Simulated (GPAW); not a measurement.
# Ti3Nb (Pm-3m) in GPAW: notebook, part 2 of 2

GPAW 26.7.0. Earlier steps stand in the parts before.

**4. Relaxation of cell and atoms, PBEsol, target pressure 5 GPa, at which the enthalpy is minimised**

run.py

```python
from ase import Atoms
from ase.filters import FrechetCellFilter
from ase.io import write
from ase.optimize import BFGS
from ase.units import GPa
from gpaw import GPAW, PW, setup_paths

setup_paths.insert(0, '.')

atoms = Atoms(['Nb', 'Ti', 'Ti', 'Ti'],
              cell=[[4.133433, 0.0, 0.0],
                    [0.0, 4.133433, 0.0],
                    [0.0, 0.0, 4.133433]],
              scaled_positions=[[0.0, 0.0, 0.0],
                                [0.5, 0.5, 0.0],
                                [0.5, 0.0, 0.5],
                                [0.0, 0.5, 0.5]],
              pbc=True)

calc = GPAW(mode=PW(600),
            xc='PBEsol',
            kpts={'size': (6, 6, 6), 'gamma': True},
            occupations={'name': 'fermi-dirac', 'width': 0.05},
            nbands=45,
            convergence={'density': 1e-05, 'forces': 0.0001},
            maxiter=150,
            txt='gpaw.txt')
atoms.calc = calc
opt = BFGS(FrechetCellFilter(atoms, scalar_pressure=5 * GPa), trajectory='relax.traj', logfile='-')
done = opt.run(fmax=0.02, steps=60)
calc.write('gs.gpw')
write('result.traj', atoms)
print('Converged:', done)
print('Cell:', atoms.cell.cellpar().round(4))
print('Volume:', round(atoms.get_volume(), 4))
print(atoms.get_scaled_positions().round(5))
```

Potentials or basis: PAW data sets generated in the run's folder for this functional, pw.

On the command line:

```console
$ gpaw-setup -f PBEsol Nb Ti
$ OMP_NUM_THREADS=1 python run.py
```

gpaw.txt:

```text
__  _  _
 | _ |_)|_||  |
 |__||  | ||/\| - 26.7.0

Input parameters:
  mode=PW(ecut=600.0),
  convergence={'density': 1e-05, 'forces': 0.0001},
  kpts=MonkhorstPack(size=(6, 6, 6), gamma=True),
  maxiter=150,
  nbands=45,
  occupations=Occupations(name='fermi-dirac', width=0.05),
  xc=XC(name='PBEsol')

Diagonalizing LCAO Hamiltonian
Converting LCAO to pw mode
    .---------.
   /|         |
  / |         |
 *  |         |
 | Ti         |
 |  .---------.
 | /  Tii    /
 |/         /
 Nb--------*

Atoms  # Å, Bohr magnetons
|   | symbol |        x |        y |        z |    initial magnetic moments |
|---|--------|----------|----------|----------|-----------------------------|
| 0 |     Nb | 0.000000 | 0.000000 | 0.000000 | ( 0.0000,  0.0000,  0.0000) |
| 1 |     Ti | 2.066717 | 2.066717 | 0.000000 | ( 0.0000,  0.0000,  0.0000) |
| 2 |     Ti | 2.066717 | 0.000000 | 2.066717 | ( 0.0000,  0.0000,  0.0000) |
| 3 |     Ti | 0.000000 | 2.066717 | 2.066717 | ( 0.0000,  0.0000,  0.0000) |

Unit cell  # Å
| periodic |        x |        y |        z |  lengths |    angles |
|----------|----------|----------|----------|----------|-----------|
|      yes | 4.133433 | 0.000000 | 0.000000 | 4.133433 | 90.000000 |
|      yes | 0.000000 | 4.133433 | 0.000000 | 4.133433 | 90.000000 |
|      yes | 0.000000 | 0.000000 | 4.133433 | 4.133433 | 90.000000 |
[... 255 lines left out ...]
Forces  # eV/Ang
|        x |        y |        z |
|----------|----------|----------|
|  0.00000 |  0.00000 |  0.00000 |  # Nb   0
|  0.00000 |  0.00000 | -0.00000 |  # Ti   1
|  0.00000 | -0.00000 |  0.00000 |  # Ti   2
| -0.00000 |  0.00000 |  0.00000 |  # Ti   3

Interpolating wave functions to new cell
    .---------.
   /|         |
  / |         |
 *  |         |
 | Ti         |
 |  .-Ti------.
 | /    Ti   /
 |/         /
 Nb--------*

Atoms  # Å, Bohr magnetons
|   | symbol |         x |         y |         z |    initial magnetic moments |
|---|--------|-----------|-----------|-----------|-----------------------------|
| 0 |     Nb |  0.000000 |  0.000000 |  0.000000 | ( 0.0000,  0.0000,  0.0000) |
| 1 |     Ti |  2.058179 |  2.058179 | -0.000000 | ( 0.0000,  0.0000,  0.0000) |
| 2 |     Ti |  2.058179 | -0.000000 |  2.058179 | ( 0.0000,  0.0000,  0.0000) |
| 3 |     Ti | -0.000000 |  2.058179 |  2.058179 | ( 0.0000,  0.0000,  0.0000) |

Unit cell  # Å
| periodic |        x |        y |        z |  lengths |    angles |
|----------|----------|----------|----------|----------|-----------|
|      yes | 4.116359 | 0.000000 | 0.000000 | 4.116359 | 90.000000 |
|      yes | 0.000000 | 4.116359 | 0.000000 | 4.116359 | 90.000000 |
|      yes | 0.000000 | 0.000000 | 4.116359 | 4.116359 | 90.000000 |
[... 240 lines left out ...]
|         29 |        12.244 |     0.000 |
|         30 |        12.244 |     0.000 |
|        ... |               |           |
|         44 |        21.139 |     0.000 |

No gap
No difference between direct/indirect transitions

Stress tensor  # eV/Ang^3
|         x |         y |        z |
|-----------|-----------|----------|
|  0.025438 | -0.000000 | 0.000000 |
| -0.000000 |  0.025438 | 0.000000 |
|  0.000000 |  0.000000 | 0.025438 |

Forces  # eV/Ang
|        x |        y |        z |
|----------|----------|----------|
|  0.00000 |  0.00000 |  0.00000 |  # Nb   0
|  0.00000 |  0.00000 | -0.00000 |  # Ti   1
|  0.00000 | -0.00000 |  0.00000 |  # Ti   2
| -0.00000 |  0.00000 |  0.00000 |  # Ti   3

Interpolating wave functions to new cell

         Ti
            Ti
              Ti
       Nb

Atoms  # Å, Bohr magnetons
|   | symbol |        x |         y |         z |    initial magnetic moments |
|---|--------|----------|-----------|-----------|-----------------------------|
| 0 |     Nb | 0.000000 | -0.000000 |  0.000000 | ( 0.0000,  0.0000,  0.0000) |
| 1 |     Ti | 2.009627 |  2.009627 | -0.000000 | ( 0.0000,  0.0000,  0.0000) |
| 2 |     Ti | 2.009627 |  0.000000 |  2.009627 | ( 0.0000,  0.0000,  0.0000) |
| 3 |     Ti | 0.000000 |  2.009627 |  2.009627 | ( 0.0000,  0.0000,  0.0000) |

Unit cell  # Å
| periodic |        x |        y |        z |  lengths |    angles |
|----------|----------|----------|----------|----------|-----------|
|      yes | 4.019254 | 0.000000 | 0.000000 | 4.019254 | 90.000000 |
|      yes | 0.000000 | 4.019254 | 0.000000 | 4.019254 | 90.000000 |
|      yes | 0.000000 | 0.000000 | 4.019254 | 4.019254 | 90.000000 |
[... 241 lines left out ...]
|         29 |        13.500 |     0.000 |
|         30 |        13.500 |     0.000 |
|        ... |               |           |
|         44 |        23.053 |     0.000 |

No gap
No difference between direct/indirect transitions

Stress tensor  # eV/Ang^3
|         x |         y |         z |
|-----------|-----------|-----------|
| -0.035061 |  0.000000 |  0.000000 |
|  0.000000 | -0.035061 |  0.000000 |
|  0.000000 |  0.000000 | -0.035061 |

Forces  # eV/Ang
|        x |        y |        z |
|----------|----------|----------|
|  0.00000 |  0.00000 |  0.00000 |  # Nb   0
| -0.00000 | -0.00000 |  0.00000 |  # Ti   1
|  0.00000 |  0.00000 | -0.00000 |  # Ti   2
|  0.00000 |  0.00000 |  0.00000 |  # Ti   3

Interpolating wave functions to new cell

         Ti
            Ti
              Ti
       Nb

Atoms  # Å, Bohr magnetons
|   | symbol |        x |         y |         z |    initial magnetic moments |
|---|--------|----------|-----------|-----------|-----------------------------|
| 0 |     Nb | 0.000000 | -0.000000 |  0.000000 | ( 0.0000,  0.0000,  0.0000) |
| 1 |     Ti | 2.012486 |  2.012486 | -0.000000 | ( 0.0000,  0.0000,  0.0000) |
| 2 |     Ti | 2.012486 |  0.000000 |  2.012486 | ( 0.0000,  0.0000,  0.0000) |
| 3 |     Ti | 0.000000 |  2.012486 |  2.012486 | ( 0.0000,  0.0000,  0.0000) |

Unit cell  # Å
| periodic |        x |         y |         z |  lengths |    angles |
|----------|----------|-----------|-----------|----------|-----------|
|      yes | 4.024973 |  0.000000 | -0.000000 | 4.024973 | 90.000000 |
|      yes | 0.000000 |  4.024973 | -0.000000 | 4.024973 | 90.000000 |
|      yes | 0.000000 | -0.000000 |  4.024973 | 4.024973 | 90.000000 |

Number of symmetries: 48
Symmetry operations  # r_c * U_cc + t_c -> r_c
|    | kind |            matrix            |
|----|------|------------------------------|
|  0 |  E   |  1, 0, 0,  0, 1, 0,  0, 0, 1 |
|  1 |  σ   |  1, 0, 0,  0, 1, 0,  0, 0,-1 |
|  2 |  σ   |  1, 0, 0,  0, 0, 1,  0, 1, 0 |
|  3 |  C4  |  1, 0, 0,  0, 0, 1,  0,-1, 0 |
|  4 |  C4  |  1, 0, 0,  0, 0,-1,  0, 1, 0 |
|  5 |  σ   |  1, 0, 0,  0, 0,-1,  0,-1, 0 |
|  6 |  σ   |  1, 0, 0,  0,-1, 0,  0, 0, 1 |
|  7 |  C2  |  1, 0, 0,  0,-1, 0,  0, 0,-1 |
|  8 |  σ   |  0, 1, 0,  1, 0, 0,  0, 0, 1 |
|  9 |  C2  |  0, 1, 0,  1, 0, 0,  0, 0,-1 |
| 10 |  C3  |  0, 1, 0,  0, 0, 1,  1, 0, 0 |
| 11 |  S6  |  0, 1, 0,  0, 0, 1, -1, 0, 0 |
| 12 |  S6  |  0, 1, 0,  0, 0,-1,  1, 0, 0 |
| 13 |  C3  |  0, 1, 0,  0, 0,-1, -1, 0, 0 |
[... 220 lines left out ...]
|         29 |        13.422 |     0.000 |
|         30 |        13.422 |     0.000 |
|        ... |               |           |
|         44 |        22.935 |     0.000 |

No gap
No difference between direct/indirect transitions

Stress tensor  # eV/Ang^3
|         x |         y |         z |
|-----------|-----------|-----------|
| -0.031026 |  0.000000 |  0.000000 |
|  0.000000 | -0.031026 |  0.000000 |
|  0.000000 |  0.000000 | -0.031026 |

Forces  # eV/Ang
|        x |       y |       z |
|----------|---------|---------|
|  0.00000 | 0.00000 | 0.00000 |  # Nb   0
|  0.00000 | 0.00000 | 0.00000 |  # Ti   1
|  0.00000 | 0.00000 | 0.00000 |  # Ti   2
| -0.00000 | 0.00000 | 0.00000 |  # Ti   3

# Writing to gs.gpw (mode='')
```

Hardware: 1 thread of Arm Neoverse V2, shared host.

Results:

```yaml
Free_energy: -32.2328 eV
Relaxed_volume: 16.30 Å³/atom
Relaxed_cell: a = 4.025 Å, b = 4.025 Å, c = 4.025 Å, α = 90.00°, β = 90.00°, γ = 90.00°
Space_group_after_relaxing_to_0.05_Å: Pm-3m (No. 221)
Energy_change_on_relaxing_the_enthalpy_is_what_falls: +0.9 meV/atom
Ionic_steps: 4
Pressure_after_relaxing: 5.0 GPa
Band_gap_on_the_k_mesh: none (metal or under the smearing width)
```

The path:
```
step  energy change (eV)  largest force (eV/Å)  pressure (GPa)  volume (Å³)
   1              0.0000                0.0000           -5.52        70.62
   2             -0.0226                0.0000           -4.08        69.75
   3              0.0143                0.0000            5.62        64.93
   4              0.0036                0.0000            4.97        65.21
```

Final structure:
```
CELL_PARAMETERS angstrom
4.02497 0.00000 0.00000
0.00000 4.02497 0.00000
0.00000 0.00000 4.02497
ATOMIC_POSITIONS crystal
Nb 0.00000 0.00000 0.00000
Ti 0.50000 0.50000 0.00000
Ti 0.50000 0.00000 0.50000
Ti 0.00000 0.50000 0.50000
```

Caveat: the real-space grid changes only in steps as the cell moves.

**5. Relaxation of cell and atoms, PBEsol, target pressure 10 GPa, at which the enthalpy is minimised**

run.py, as its differences from that of step 4:

```diff
@@ -28,3 +28,3 @@
 atoms.calc = calc
-opt = BFGS(FrechetCellFilter(atoms, scalar_pressure=5 * GPa), trajectory='relax.traj', logfile='-')
+opt = BFGS(FrechetCellFilter(atoms, scalar_pressure=10 * GPa), trajectory='relax.traj', logfile='-')
 done = opt.run(fmax=0.02, steps=60)
```

Potentials or basis: PAW data sets generated in the run's folder for this functional, pw.

On the command line:

```console
$ gpaw-setup -f PBEsol Nb Ti
$ OMP_NUM_THREADS=1 python run.py
```

gpaw.txt:

```text
__  _  _
 | _ |_)|_||  |
 |__||  | ||/\| - 26.7.0

Input parameters:
  mode=PW(ecut=600.0),
  convergence={'density': 1e-05, 'forces': 0.0001},
  kpts=MonkhorstPack(size=(6, 6, 6), gamma=True),
  maxiter=150,
  nbands=45,
  occupations=Occupations(name='fermi-dirac', width=0.05),
  xc=XC(name='PBEsol')

Diagonalizing LCAO Hamiltonian
Converting LCAO to pw mode
    .---------.
   /|         |
  / |         |
 *  |         |
 | Ti         |
 |  .---------.
 | /  Tii    /
 |/         /
 Nb--------*

Atoms  # Å, Bohr magnetons
|   | symbol |        x |        y |        z |    initial magnetic moments |
|---|--------|----------|----------|----------|-----------------------------|
| 0 |     Nb | 0.000000 | 0.000000 | 0.000000 | ( 0.0000,  0.0000,  0.0000) |
| 1 |     Ti | 2.066717 | 2.066717 | 0.000000 | ( 0.0000,  0.0000,  0.0000) |
| 2 |     Ti | 2.066717 | 0.000000 | 2.066717 | ( 0.0000,  0.0000,  0.0000) |
| 3 |     Ti | 0.000000 | 2.066717 | 2.066717 | ( 0.0000,  0.0000,  0.0000) |

Unit cell  # Å
| periodic |        x |        y |        z |  lengths |    angles |
|----------|----------|----------|----------|----------|-----------|
|      yes | 4.133433 | 0.000000 | 0.000000 | 4.133433 | 90.000000 |
|      yes | 0.000000 | 4.133433 | 0.000000 | 4.133433 | 90.000000 |
|      yes | 0.000000 | 0.000000 | 4.133433 | 4.133433 | 90.000000 |

Number of symmetries: 48
Symmetry operations  # r_c * U_cc + t_c -> r_c
|    | kind |            matrix            |
|----|------|------------------------------|
|  0 |  E   |  1, 0, 0,  0, 1, 0,  0, 0, 1 |
|  1 |  σ   |  1, 0, 0,  0, 1, 0,  0, 0,-1 |
|  2 |  σ   |  1, 0, 0,  0, 0, 1,  0, 1, 0 |
|  3 |  C4  |  1, 0, 0,  0, 0, 1,  0,-1, 0 |
|  4 |  C4  |  1, 0, 0,  0, 0,-1,  0, 1, 0 |
|  5 |  σ   |  1, 0, 0,  0, 0,-1,  0,-1, 0 |
|  6 |  σ   |  1, 0, 0,  0,-1, 0,  0, 0, 1 |
|  7 |  C2  |  1, 0, 0,  0,-1, 0,  0, 0,-1 |
|  8 |  σ   |  0, 1, 0,  1, 0, 0,  0, 0, 1 |
[... 241 lines left out ...]
Forces  # eV/Ang
|        x |        y |        z |
|----------|----------|----------|
|  0.00000 |  0.00000 |  0.00000 |  # Nb   0
|  0.00000 |  0.00000 | -0.00000 |  # Ti   1
|  0.00000 | -0.00000 |  0.00000 |  # Ti   2
[... 304 lines left out ...]

Unit cell  # Å
| periodic |         x |         y |         z |  lengths |    angles |
|----------|-----------|-----------|-----------|----------|-----------|
|      yes |  3.973034 | -0.000000 | -0.000000 | 3.973034 | 90.000000 |
|      yes | -0.000000 |  3.973034 |  0.000000 | 3.973034 | 90.000000 |
|      yes | -0.000000 | -0.000000 |  3.973034 | 3.973034 | 90.000000 |

Number of symmetries: 48
Symmetry operations  # r_c * U_cc + t_c -> r_c
|    | kind |            matrix            |
|----|------|------------------------------|
|  0 |  E   |  1, 0, 0,  0, 1, 0,  0, 0, 1 |
|  1 |  σ   |  1, 0, 0,  0, 1, 0,  0, 0,-1 |
|  2 |  σ   |  1, 0, 0,  0, 0, 1,  0, 1, 0 |
|  3 |  C4  |  1, 0, 0,  0, 0, 1,  0,-1, 0 |
|  4 |  C4  |  1, 0, 0,  0, 0,-1,  0, 1, 0 |
|  5 |  σ   |  1, 0, 0,  0, 0,-1,  0,-1, 0 |
|  6 |  σ   |  1, 0, 0,  0,-1, 0,  0, 0, 1 |
|  7 |  C2  |  1, 0, 0,  0,-1, 0,  0, 0,-1 |
|  8 |  σ   |  0, 1, 0,  1, 0, 0,  0, 0, 1 |
[... 232 lines left out ...]
No gap
No difference between direct/indirect transitions

Stress tensor  # eV/Ang^3
|         x |         y |         z |
|-----------|-----------|-----------|
| -0.069960 |  0.000000 |  0.000000 |
|  0.000000 | -0.069960 |  0.000000 |
|  0.000000 |  0.000000 | -0.069960 |

Forces  # eV/Ang
|       x |       y |        z |
|---------|---------|----------|
| 0.00000 | 0.00000 | -0.00000 |  # Nb   0
| 0.00000 | 0.00000 |  0.00000 |  # Ti   1
| 0.00000 | 0.00000 |  0.00000 |  # Ti   2
| 0.00000 | 0.00000 |  0.00000 |  # Ti   3

Interpolating wave functions to new cell

         Ti
            Ti
              Ti
       Nb

Atoms  # Å, Bohr magnetons
|   | symbol |         x |        y |         z |    initial magnetic moments |
|---|--------|-----------|----------|-----------|-----------------------------|
| 0 |     Nb |  0.000000 | 0.000000 | -0.000000 | ( 0.0000,  0.0000,  0.0000) |
| 1 |     Ti |  1.991551 | 1.991551 |  0.000000 | ( 0.0000,  0.0000,  0.0000) |
| 2 |     Ti |  1.991551 | 0.000000 |  1.991551 | ( 0.0000,  0.0000,  0.0000) |
| 3 |     Ti | -0.000000 | 1.991551 |  1.991551 | ( 0.0000,  0.0000,  0.0000) |

Unit cell  # Å
| periodic |         x |         y |         z |  lengths |    angles |
|----------|-----------|-----------|-----------|----------|-----------|
|      yes |  3.983102 | -0.000000 | -0.000000 | 3.983102 | 90.000000 |
|      yes | -0.000000 |  3.983102 |  0.000000 | 3.983102 | 90.000000 |
|      yes | -0.000000 |  0.000000 |  3.983102 | 3.983102 | 90.000000 |

Number of symmetries: 48
Symmetry operations  # r_c * U_cc + t_c -> r_c
|    | kind |            matrix            |
|----|------|------------------------------|
|  0 |  E   |  1, 0, 0,  0, 1, 0,  0, 0, 1 |
|  1 |  σ   |  1, 0, 0,  0, 1, 0,  0, 0,-1 |
|  2 |  σ   |  1, 0, 0,  0, 0, 1,  0, 1, 0 |
|  3 |  C4  |  1, 0, 0,  0, 0, 1,  0,-1, 0 |
|  4 |  C4  |  1, 0, 0,  0, 0,-1,  0, 1, 0 |
|  5 |  σ   |  1, 0, 0,  0, 0,-1,  0,-1, 0 |
|  6 |  σ   |  1, 0, 0,  0,-1, 0,  0, 0, 1 |
|  7 |  C2  |  1, 0, 0,  0,-1, 0,  0, 0,-1 |
|  8 |  σ   |  0, 1, 0,  1, 0, 0,  0, 0, 1 |
[... 230 lines left out ...]
No gap
No difference between direct/indirect transitions

Stress tensor  # eV/Ang^3
|         x |         y |         z |
|-----------|-----------|-----------|
| -0.061999 | -0.000000 |  0.000000 |
| -0.000000 | -0.061999 |  0.000000 |
|  0.000000 |  0.000000 | -0.061999 |

Forces  # eV/Ang
|       x |        y |        z |
|---------|----------|----------|
| 0.00000 |  0.00000 | -0.00000 |  # Nb   0
| 0.00000 | -0.00000 |  0.00000 |  # Ti   1
| 0.00000 | -0.00000 | -0.00000 |  # Ti   2
| 0.00000 | -0.00000 |  0.00000 |  # Ti   3

# Writing to gs.gpw (mode='')
```

stdout:

```text
Step          Energy          fmax
BFGS:    0      -27.829168        1.709990
BFGS:    1      -27.939163        1.446131
BFGS:    2      -28.182423        0.118289
BFGS:    3      -28.186368        0.006566
Converged: True
Cell: [ 3.9831  3.9831  3.9831 90.     90.     90.    ]
Volume: 63.1923
[[0.  0.  0. ]
 [0.5 0.5 0. ]
 [0.5 0.  0.5]
 [0.  0.5 0.5]]
```

Hardware: 1 thread of Arm Neoverse V2, shared host.

Results:

- Free energy: -32.1305 eV
- Relaxed volume: 15.80 Å³/atom
- Relaxed cell: a = 3.983 Å, b = 3.983 Å, c = 3.983 Å, α = 90.00°, β = 90.00°, γ = 90.00°
- Space group after relaxing (to 0.05 Å): Pm-3m (No. 221)
- Energy change on relaxing (the enthalpy is what falls): +26.6 meV/atom
- Ionic steps: 4
- Pressure after relaxing: 9.9 GPa
- Band gap on the k mesh: none (metal or under the smearing width)

Step by step:
```
step  energy change (eV)  largest force (eV/Å)  pressure (GPa)  volume (Å³)
   1              0.0000                0.0000           -5.52        70.62
   2             -0.0304                0.0000           -3.37        69.34
   3              0.1402                0.0000           11.21        62.71
   4              0.1063                0.0000            9.93        63.19
```

Final structure:
```
Nb Ti
1.0
     3.98310    0.00000    0.00000
     0.00000    3.98310    0.00000
     0.00000    0.00000    3.98310
Nb Ti
1 3
Direct
  0.00000 0.00000 0.00000
  0.50000 0.50000 0.00000
  0.50000 0.00000 0.50000
  0.00000 0.50000 0.50000
```

Caveat: the real-space grid changes only in steps as the cell moves.

**6. Summary**

```tsv
cell	target pressure	gap on the mesh (eV)	pressure (GPa)
relaxed	-	none	0.2
relaxed to 2 GPa	2 GPa	none	2.0
relaxed to 5 GPa	5 GPa	none	5.0
relaxed to 10 GPa	10 GPa	none	9.9
```

Alike in all rows: task relaxation of cell and atoms; level PBEsol; potentials or basis PAW data sets generated in the run's folder for this functional, pw; no spin polarisation; k mesh 6 × 6 × 6; cutoff (eV) 600; smearing fermi-dirac 0.05 eV.

Caveats: the real-space grid changes only in steps as the cell moves.

Absolute energies hang on the potentials; compare differences alone.
